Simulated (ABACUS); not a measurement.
# Pd: equation of state with TASK

Pd:

```
Pd
1.0
     0.00000    1.94650    1.94650
     1.94650    0.00000    1.94650
     1.94650    1.94650    0.00000
Pd
1
Direct
  0.00000 0.00000 0.00000
```

```json
{
 "Program": "ABACUS 3.10.1",
 "Task": "equation of state",
 "Functional": "TASK",
 "Potentials or basis": "SG15 ONCV 1.2 PBE",
 "Cutoff": "1293 eV",
 "Density cutoff": "5170 eV",
 "Basis": "plane waves",
 "k mesh": "8 × 8 × 8",
 "Occupations": "fermi-dirac, width 0.05 eV",
 "Spin": "no spin polarisation"
}
```

* Equilibrium volume: 15.65 Å³/atom (rough: see the caveat)
* Bulk modulus: 105 GPa (rough)

Energy against volume, from the lowest point:
```
volume (Å³/atom)  energy (meV/atom)
          13.865             135.58
          14.455              48.86
          15.045               9.98
          15.635               0.00
```

All runs of the series together: 45 s on 4 threads of Intel(R) Xeon(R) Platinum 8488C (Sapphire Rapids), on a shared host.

Caveat: the fit is doubtful: noisy points or a state that changes with volume; the minimum lies near or beyond the end of the volumes run; the potentials were made for another functional, which shifts forces and pressure.
